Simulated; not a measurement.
# SiCl4: a single-point run

Wanted: field gradients for SiCl4.

Program: an electronic-structure code. Level of theory: Kohn-Sham DFT, with the functional, basis and potentials that each input names. These are calculated values, not measurements.

**1. Starting point**

It takes space group P2_1/c (No. 14, monoclinic). Conventional cell: a = 9.791 Å, b = 6.439 Å, c = 9.892 Å, α = 90.00°, β = 103.31°, γ = 90.00°. Around Si (site symmetry 1) lie 4 Cl at 2.02 Å. Around Cl (site symmetry 1) lie 1 Si at 2.02 Å.

Structure file:

```cif
data_structure
_symmetry_space_group_name_H-M 'P 1'
_symmetry_Int_Tables_number 1
_cell_length_a 9.7912
_cell_length_b 6.4390
_cell_length_c 9.8919
_cell_angle_alpha 90.000
_cell_angle_beta 103.311
_cell_angle_gamma 90.000
_cell_volume 606.89
loop_
_atom_site_label
_atom_site_type_symbol
_atom_site_fract_x
_atom_site_fract_y
_atom_site_fract_z
_atom_site_occupancy
Si1 Si 0.75052 0.07129 0.64391 1
Si2 Si 0.24948 0.57129 0.85609 1
Si3 Si 0.24948 0.92871 0.35609 1
Si4 Si 0.75052 0.42871 0.14391 1
Cl1 Cl 0.58880 0.92402 0.69834 1
Cl2 Cl 0.41120 0.42402 0.80166 1
Cl3 Cl 0.41120 0.07598 0.30166 1
Cl4 Cl 0.58880 0.57598 0.19834 1
Cl5 Cl 0.91909 0.06717 0.80626 1
Cl6 Cl 0.08091 0.56717 0.69374 1
Cl7 Cl 0.08091 0.93283 0.19374 1
Cl8 Cl 0.91909 0.43283 0.30626 1
Cl9 Cl 0.79800 0.92510 0.47994 1
Cl10 Cl 0.20200 0.42510 0.02006 1
Cl11 Cl 0.20200 0.07490 0.52006 1
Cl12 Cl 0.79800 0.57490 0.97994 1
Cl13 Cl 0.69486 0.36806 0.59207 1
Cl14 Cl 0.30514 0.86806 0.90793 1
Cl15 Cl 0.30514 0.63194 0.40793 1
Cl16 Cl 0.69486 0.13194 0.09207 1
```

**2. The calculation**

The input, input.yaml:

```yaml
crystal:
  lattice:
    - [9.7911657555, 0.0, 0.0]
    - [0.0, 6.43901036, 0.0]
    - [-2.2774175732, 0.0, 9.6262160343]
  atoms:
    - { symbol: Si, position: [0.75052458, 0.07129218, 0.643908] }
    - { symbol: Si, position: [0.24947542, 0.57129218, 0.856092] }
    - { symbol: Si, position: [0.24947542, 0.92870782, 0.356092] }
    - { symbol: Si, position: [0.75052458, 0.42870782, 0.143908] }
    - { symbol: Cl, position: [0.58880088, 0.92402329, 0.69834476] }
    - { symbol: Cl, position: [0.41119912, 0.42402329, 0.80165524] }
    - { symbol: Cl, position: [0.41119912, 0.07597671, 0.30165524] }
    - { symbol: Cl, position: [0.58880088, 0.57597671, 0.19834476] }
    - { symbol: Cl, position: [0.91908897, 0.06717179, 0.80626487] }
    - { symbol: Cl, position: [0.08091103, 0.56717179, 0.69373513] }
    - { symbol: Cl, position: [0.08091103, 0.93282821, 0.19373513] }
    - { symbol: Cl, position: [0.91908897, 0.43282821, 0.30626487] }
    - { symbol: Cl, position: [0.79800281, 0.92510178, 0.47993664] }
    - { symbol: Cl, position: [0.20199719, 0.42510178, 0.02006336] }
    - { symbol: Cl, position: [0.20199719, 0.07489822, 0.52006336] }
    - { symbol: Cl, position: [0.79800281, 0.57489822, 0.97993664] }
    - { symbol: Cl, position: [0.69486253, 0.36805757, 0.59207285] }
    - { symbol: Cl, position: [0.30513747, 0.86805757, 0.90792715] }
    - { symbol: Cl, position: [0.30513747, 0.63194243, 0.40792715] }
    - { symbol: Cl, position: [0.69486253, 0.13194243, 0.09207285] }
kpoints:
  mp_grid: { grid: [3, 5, 3] }
scf:
  occupations: { method: fermi_dirac, width: 0.02 }
  max_iter: 50
hamiltonian:
  xc: gga
  pseudopotentials: { kind: paw }
output:
  forces: true
  stress: true
  populations: true
  efg:
    quadrupole_moments_barn: { Cl: -0.08112 }
    contact_densities: true
```

Started as:

```console
$ dft run input.yaml --threads 1 --pin off --max-ram 2560MiB --backend cpu --events-out ev --progress --plain --runs-dir out
```

The log of the run:

```text
Error: YAML parse error: error: line 33 column 7: hamiltonian.xc: unknown variant `gga`, expected one of `lda`, `lda-pw`, `pw92`, `pbe`, `pbesol`, `rpbe`, `revpbe`, `blyp`, `pbe0`, `revpbe0`, `b3lyp`, `b3lyp5`, `hse06`, `wpbeh`, `hiss`, `lc_wpbe`, `cam_b3lyp`, `hf`, `r2scan`, `r2scanh`, `r2scan0`, `r2scan50`
  --> <input>:33:7
   |
31 |   max_iter: 50
32 | hamiltonian:
33 |   xc: gga
   |       ^ hamiltonian.xc: unknown variant `gga`, expected one of `lda`, `lda-pw`, `pw92`, `pbe`, `pbesol`, `rpbe`, `revpbe`, `blyp`, `pbe0`, `revpbe0`, `b3lyp`, `b3lyp5`, `hse06`, `wpbeh`, `hiss`, `lc_wpbe`, `cam_b3lyp`, `hf`, `r2scan`, `r2scanh`, `r2scan0`, `r2scan50`
34 |   pseudopotentials: { kind: paw }
35 | output:
   |
```

Run time: 0.01 s. Hardware: 1 thread of Arm Neoverse V1, shared host; peak memory 0.08 GiB.

**3. What went wrong**

The program refused the input before any cycle. It says: «line 33 column 7: hamiltonian.xc: unknown variant `gga`, expected one of `lda`, `lda-pw`, `pw92`, `pbe`, `pbesol`, `rpbe`, `revpbe`, `blyp`, ...»

In the input, hamiltonian.xc is gga. No functional of that name is defined in this program.

What to do: set hamiltonian.xc to pbe. Any name on the list would pass the check; a listed functional of a like name need not be the same functional.

**4. Second try**

Other changes include scf.max_iter.

Edit input.yaml of step 2 so:

```diff
@@ -30,5 +30,4 @@
   occupations: { method: fermi_dirac, width: 0.02 }
-  max_iter: 50
 hamiltonian:
-  xc: gga
+  xc: pbe
   pseudopotentials: { kind: paw }
```

Started as:

```console
$ dft run input.yaml --threads 1 --pin off --max-ram 2560MiB --backend cpu --events-out ev --progress --plain --runs-dir out
```

Excerpt of the output:

```text
[...]
Basis set: ecut = 420 eV, 11887 PW (Γ), exchange–correlation on 144×90×144 points (8 copies of the dense FFT grid, shifted against one another)
[...]
k-points: 15 of 45
[...]
SCF iter   1: F=—  HF=-19840.011905 eV  |F-HF|=—  |Δ(HF+E_count)|=         —  Δρ=6.20e-4  dr2=1.74e-3  ethr=1.77e-3  ⟨swp⟩=8.1  Hψ=6507  notcnv=0  defer=34
preconditioner: auto → Resta (q_TF=auto, 2.105 Å⁻¹)  ε∞=3.0  [insulator: Δε(μ)=5.615 eV  Ē_g=12.156 eV  σ=0.020 eV  W_gap=1.00  n_scr=92 (ndim 8)  ℏωp=17.1 eV  f_vac=0.105  D(μ)=0.00/eV (n_scr^D=0)  ε∞_Penn≈3.0]
SCF iter   2: F=—  HF=-19840.003964 eV  |F-HF|=—  |Δ(HF+E_count)|=   7.94e-3  Δρ=3.15e-4  dr2=3.65e-4  ethr=1.36e-6  ⟨swp⟩=3.1  Hψ=2694  notcnv=0  defer=239
[...]
SCF iter   5: F=—  HF=-19840.004684 eV  |F-HF|=—  |Δ(HF+E_count)|=   6.92e-6  Δρ=7.27e-6  dr2=3.92e-7  ethr=4.66e-9  ⟨swp⟩=2.0  Hψ=1699  notcnv=0  defer=239
SCF iter   6: F=-19840.004685 eV  HF=-19840.004685 eV  |F-HF|=1.70e-8  |Δ(HF+E_count)|=   7.39e-7  Δρ=1.78e-6  dr2=2.22e-8  ethr=7.81e-11  ⟨swp⟩=17.5  Hψ=7841  notcnv=0
[...]
SCF converged after 6 iterations
Free energy (F): -19840.004685 eV
[...]
E sigma→0 (E₀):  -19840.004685 eV
Fermi energy:    2.132623 eV
[...]
  P = ⅓ Tr σ = 1.5924 GPa (15.924 kbar)
[...]
```

Wall time 81 s (1 thread of Arm Neoverse V1, shared host); peak memory 1 GiB.

The printed gradients, by site:

| site | atoms | first shell | V_zz (10²¹ V/m²) | η | C_Q (MHz) |
| --- | --- | --- | --- | --- | --- |
| Si | 1, 2, 3, 4 | 4 Cl at 2.02 Å | 0.068 | 0.37 | – |
| Cl5 | 5, 6, 7, 8 | 1 Si at 2.02 Å | 21.2 | 0.01 | -41.6 (³⁵Cl) |
| Cl9 | 9, 10, 11, 12, … | 1 Si at 2.02 Å | 21.3 | 0.01 | -41.9 (³⁵Cl) |
| Cl17 | 17, 18, 19, 20 | 1 Si at 2.02 Å | 21.3 | 0.00 | -41.7 (³⁵Cl) |

C_Q = eQV_zz/h, which is 24.18 MHz for Q = 1 b and V_zz = 10²¹ V/m²; η = (V_xx − V_yy)/V_zz. Quadrupole moments are those of Pyykkö's year-2017 table. A dash under C_Q marks elements without a common quadrupolar isotope.

**5. Results**

| quantity | value |
| --- | --- |
| first try | refused |
| cause | unknown functional or method |
| second try | converged, 6 SCF cycles |
| energy (zero set by the potentials) | -19840.0047 eV |
| pressure | 1.59 GPa |
| gap on the mesh | 5.62 eV |
| largest force | 0.316 eV/Å |
| largest V_zz in size | 21.3 × 10²¹ V/m² at Cl9 |

The mended input goes through in 6 SCF cycles. The largest force in the second run is 0.316 eV/Å, so the atoms are not at their relaxed places.

These are semilocal Kohn-Sham gaps, which aren't the measured quantity. Such gaps usually fall short of the measured ones.
